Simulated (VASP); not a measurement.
The system is BaCd2P2.

```
Ba Cd P
1.0
     4.43720    0.00000    0.00000
    -2.21860    3.84273    0.00000
     0.00000    0.00000    7.61485
Ba Cd P
1 2 2
Direct
  0.00000 0.00000 0.00000
  0.66667 0.33333 0.36969
  0.33333 0.66667 0.63031
  0.66667 0.33333 0.73157
  0.33333 0.66667 0.26843
```

The cell comes from a database or a generator and needn't be the stable form of this composition.

Base run:

| Quantity | Value |
| --- | --- |
| Program | VASP 6.6.1 |
| Functional | PBE |
| Potentials or basis | VASP PAW PBE potentials, release 64 (Ba_sv, Cd, P) |
| Cutoff | 520 eV |
| k mesh | 6 × 6 × 2 |
| Occupations | gaussian, width 0.1 eV |
| Spin | no spin polarisation |

Its results: band gap on the k mesh 0.69 eV, indirect (least direct gap 0.70 eV); pressure 0.8 GPa; largest force 0.129 eV/Å.

Question: The run is repeated on the same cell with these changes: dispersion from none to D3(BJ). What comes out?

Answer: Band gap on the k mesh 0.69 eV, indirect (least direct gap 0.70 eV); pressure -1.5 GPa; largest force 0.104 eV/Å.

Dispersion adds attraction, which lowers the pressure at fixed volume and, as a term added to the energy, leaves the levels alone.

Caveats: spin-orbit coupling is left out, which moves the levels of the heavy elements.

A k mesh can miss the band edges.

Wall-clock times with 5 atoms in the input: PBE single point, 49 s; PBE+D3(BJ) single point, 50 s. They ran on one MPI rank of Intel Xeon Platinum 8488C (Sapphire Rapids). Launch command: `mpirun -np 1 vasp_std > vasp.out`. The times give a sense of scale, and aren't a controlled comparison. The hosts were shared, so the times are rough.
